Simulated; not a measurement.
**NaGaTe$_{2}$: where the heat goes in a short trajectory**

All numbers below come from DFT PBE, scalar-relativistic, plane waves, PAW. The runs took a 420 eV cutoff, a shifted (0.5, 0.5, 0.0 steps) 2×2×1 mesh and Fermi–Dirac smearing (0.02 eV). The mesh is coarse. No spin polarisation.

16 atoms start on the lattice sites below (V = 543.0 Å³, 1.00 times the source cell's; static pressure 0.96 GPa, largest force component 0.18 eV/Å) with velocities drawn for 200 K; Nosé–Hoover thermostat aiming at the same temperature, fixed cell, 53 steps of 6 fs.

```
Na Ga Te
1.0
     7.13556    0.00000    0.00000
     0.00000   -7.13556    0.00000
     0.00000    0.00000  -10.66472
Na Ga Te
4 4 8
Direct
  0.50000 0.00000 0.25000
  0.00000 0.50000 0.75000
  0.50000 0.50000 0.50000
  0.00000 0.00000 0.00000
  0.00000 0.50000 0.25000
  0.50000 0.00000 0.75000
  0.50000 0.50000 0.00000
  0.00000 0.00000 0.50000
  0.80521 0.25000 0.37500
  0.30521 0.75000 0.87500
  0.75000 0.80521 0.62500
  0.25000 0.30521 0.12500
  0.75000 0.69479 0.12500
  0.25000 0.19479 0.62500
  0.69479 0.25000 0.87500
  0.19479 0.75000 0.37500
```

```csv
t (fs),T (K),kinetic energy (meV/atom),potential energy over the first frame (meV/atom),P with the kinetic part (GPa)
0.0,200,24.2,0.0,1.04
18.0,166,20.1,4.2,1.05
36.0,109,13.2,11.4,1.03
54.0,91,11.1,14.0,0.94
72.0,114,13.8,12.3,0.78
90.0,132,16.0,11.7,0.63
108.0,118,14.3,15.4,0.53
126.0,98,11.8,19.5,0.47
144.0,110,13.4,19.3,0.42
162.0,134,16.2,17.8,0.41
180.0,132,16.0,19.2,0.45
198.0,132,16.0,20.4,0.54
216.0,163,19.8,17.9,0.64
234.0,204,24.7,14.7,0.74
252.0,224,27.1,14.0,0.85
270.0,223,27.0,15.6,0.95
288.0,212,25.6,18.1,1.02
306.0,194,23.4,21.2,1.05
```

T counts 3N − 3 degrees of freedom. Means over every step of the second half, not only the rows shown: T = 181 K, kinetic energy 22.0 meV/atom, potential energy 17.9 meV/atom, P = 0.76 GPa.

**Question.** Does the potential energy follow equipartition for harmonic vibrations?

**Answer.** In a harmonic crystal each vibration holds as much potential as kinetic energy on average, here 22.0 meV/atom. The run has 17.9, a ratio of 0.81. That is near one, as for a crystal vibrating about its sites. The time step adds a little: a Verlet scheme lowers a mode's mean kinetic energy against its potential energy by the factor 1 − (ωΔt)²/4. So short a run gives a rough mean.

**Question.** Split the rise of pressure into the kinetic part and the rest. Can a thermal Grüneisen parameter be estimated?

**Answer.** The program counts the kinetic part as N k_B T/V = 0.07 GPa. The pressure lies -0.20 GPa over the static one in all, so the forces add -0.27 GPa. For a harmonic mode with ω ∝ V^(−γ) and an amplitude that scales with the cell, the forces add (2γ − 2/3)U/V, which needs no equipartition; when U equals the kinetic energy K, this and the kinetic part 2K/(3V) sum to the Mie–Grüneisen γE_th/V. With U = N × 17.9 meV, γ = 1/3 + V ΔP_forces/(2U) = -1.29, for harmonic vibrations a mean over the modes weighted by their potential energy, for uniform scaling of the cell (in a layered or otherwise anisotropic crystal this differs from γ under hydrostatic pressure). Most solids fall between 1 and 3, and tetrahedral, framework and layered ones often lower; anharmonic motion and pressure swings in a cell of 16 atoms make this value uncertain by tenths or more. The mean pressure differs by 0.4 GPa between the two halves of this window, worth 2.4 in γ, so slow motion isn't averaged out and the value is a rough guess.

Cost: 1 run of about 5 core-minutes (earlier runs that led there not counted), on Intel Xeon 6975P-C (Granite Rapids) (shared hosts).